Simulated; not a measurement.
Turning moments in EuAgP

EuAgP is taken as an experimental structure (space group P6_3/mmc), 6 atoms in the cell. Source: COD entry 7209335; it may be a high-temperature, high-pressure or metastable form.

```
Ag P Eu
1.0
     4.39500    0.00000    0.00000
    -2.19750    3.80618    0.00000
     0.00000    0.00000    8.05700
Ag P Eu
2 2 2
Direct
  0.33333 0.66667 0.75000
  0.66667 0.33333 0.25000
  0.33333 0.66667 0.25000
  0.66667 0.33333 0.75000
  0.00000 0.00000 0.00000
  0.00000 0.00000 0.50000
```

Atoms are numbered from 1 in the order listed.

Theory: DFT, PBE, PAW, plane waves, scalar-relativistic.

* Plane-wave cutoff: 420 eV
* k-point mesh: 4×4×2 (Γ-centred)
* Occupations: Fermi–Dirac smearing, 0.05 eV
* Valence electrons: 82

Moments by site are taken inside atomic spheres; the rest lies between them.

Spin–orbit coupling is left out, so orbital moments of the f shell are missing. A semilocal functional without U tends to delocalise d and f electrons.

The mesh is too coarse to rank close states of a metal with certainty: differences of some tens of meV/atom may change, at times in sign.

Spins are non-collinear (multicollinear form of the functional); moments are vectors (x, y, z) in μB. Without spin–orbit coupling a common rotation of all moments costs nothing, so only their relative directions matter.

With 8 runs in all, an end need not be the lowest state of the cell.

The run was started with:
```sh
dft run input.yaml --threads 4 --pin off --max-ram 9216MiB --backend cpu --events-out ev --progress --plain --runs-dir out
```

Machine: 4 threads of Arm Neoverse V2, on a shared host.

A converged run took 22 to 380 s.

Starts tried: parallel moments along z; opposed moments +- along z; two moments 60 degrees apart; moments in random directions; moments +- canted by 10 degrees; parallel moments fanned out by 30 degrees; moments in random directions, preconditioner LDOS.

Q: Which state comes out lowest, and is it collinear?

A: Collinear: Eu5 (0.00, 0.00, 6.80), Eu6 (0.00, 0.00, 6.80) μB (all parallel), no gap. It was reached from: parallel moments along z; moments in random directions; parallel moments fanned out by 30 degrees; two moments 60 degrees apart; moments +- canted by 10 degrees; moments in random directions, preconditioner LDOS.
